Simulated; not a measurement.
Theory: DFT PBE+D3(BJ), scalar-relativistic, plane waves, PAW. All cells share a 420 eV cutoff and Γ-centred k meshes spaced at most about 0.3 Å⁻¹ (about 0.25 or finer for metals, 2π included). No spin polarisation.

These are static total energies at zero pressure.

Compare these two cells of LiC6, each relaxed at this level.

1.

Space group P6/mmm (No. 191). a = 4.318 Å, b = 4.318 Å, c = 6.657 Å, α = 90.00°, β = 90.00°, γ = 120.00°
```
atom  site  symmetry       x       y       z
  Li    2c      -6m2  0.6667  0.3333  0.0000
   C   12n       ..m  0.3333  0.3333  0.7312
```

2.

Space group P6/mmm (No. 191). a = 4.312 Å, b = 4.312 Å, c = 3.600 Å, α = 90.00°, β = 90.00°, γ = 120.00°
| atom | site | symmetry | x | y | z |
| --- | --- | --- | --- | --- | --- |
| Li | 1a | 6/mmm | 0.0000 | 0.0000 | 0.0000 |
| C | 6k | m2m | 0.0000 | 0.3337 | 0.5000 |

Question: Which would you expect to be lower, and how large is the difference?

Answer: Cell 2 is lower, by 37 meV/atom. Cell 1 has space group P6/mmm (No. 191), 7.7 Å³/atom and no gap on its mesh; cell 2 has space group P6/mmm (No. 191), 8.3 Å³/atom and no gap. Cell 1 and cell 2 both hold C–C nets. In cell 1, Li has 12 C at 2.30 Å and 3 Li at 2.49 Å; C is surrounded by 3 C at 1.44 Å and 2 Li at 2.30 Å. In cell 2, Li is surrounded by 12 C at 2.30 Å; C is surrounded by 3 C at 1.43–1.44 Å and 2 Li at 2.30 Å. Origin: cell 1, invented; cell 2, reached from a Materials Project cell, among other starts. Checks on cell 2: no imaginary mode at Γ (other wave vectors untested).

In P6/mmm at 8.3 Å³/atom an odd number of electrons in the primitive cell allows no gap without spin; a larger cell or a magnetic state could open one. Cells relaxed within their symmetry can be saddle points.
